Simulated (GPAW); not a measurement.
Crystal: GaP.

```xyz
2
Lattice="0.0000 2.7252 2.7252 2.7252 0.0000 2.7252 2.7252 2.7252 0.0000" Properties=species:S:1:pos:R:3 pbc="T T T"
Ga    0.0000    0.0000    0.0000
P     4.0879    4.0879    4.0879
```

```yaml
Program: GPAW 26.7.0
Task: relaxation of cell and atoms
Functional: BLYP
Potentials_or_basis: PAW data sets generated in the run's folder for this functional
Cutoff: 600 eV
Basis: pw
k_mesh: 8 × 8 × 8
Occupations: fermi-dirac, width 0.05 eV
Spin: no spin polarisation
```

At the start: pressure 8.1 GPa; volume 20.24 Å³/atom.

Where does the relaxation end?

Over 12 steps the energy falls by 46.7 meV/atom and the volume is 22.36 Å³/atom (+10.5 %); space group F-43m (No. 216, to 0.05 Å).

Step by step:
| step | energy change (eV) | largest force (eV/Å) | pressure (GPa) | volume (Å³) |
| --- | --- | --- | --- | --- |
| 1 | 0.0000 | 0.0000 | 8.05 | 40.48 |
| 2 | -0.0283 | 0.0000 | 6.53 | 41.10 |
| 3 | -0.0663 | 0.0000 | 3.99 | 42.26 |
| 4 | -0.0908 | 0.0000 | 1.18 | 43.80 |
| 5 | -0.0896 | 0.0000 | -1.34 | 45.50 |
| 6 | -0.0899 | 0.0000 | -1.30 | 45.47 |
| 7 | -0.0904 | 0.0000 | -1.21 | 45.41 |
| 8 | -0.0910 | 0.0000 | -1.09 | 45.31 |
| 9 | -0.0918 | 0.0000 | -0.93 | 45.19 |
| 10 | -0.0925 | 0.0000 | -0.73 | 45.05 |
| 11 | -0.0931 | 0.0000 | -0.51 | 44.90 |
| 12 | -0.0935 | 0.0000 | -0.26 | 44.73 |

Final structure:
```
Ga P
1.0
     0.00000    2.81738    2.81738
     2.81738    0.00000    2.81738
     2.81738    2.81738    0.00000
Ga P
1 1
Direct
  0.00000 0.00000 0.00000
  0.75000 0.75000 0.75000
```

Caveat: the data sets keep Ga 3d, Li 1s and Be 1s frozen, and some such compounds lay over 1.5 % in volume off other programs; the real-space grid changes only in steps as the cell moves; the volume moved by +10 % from the deposited cell, more than functionals usually miss.

Cost: the BLYP cell relaxation behind this (2 atoms in its input) took 1.7 min on one thread of Arm Neoverse V1. The host was shared with other jobs, which can slow a run.
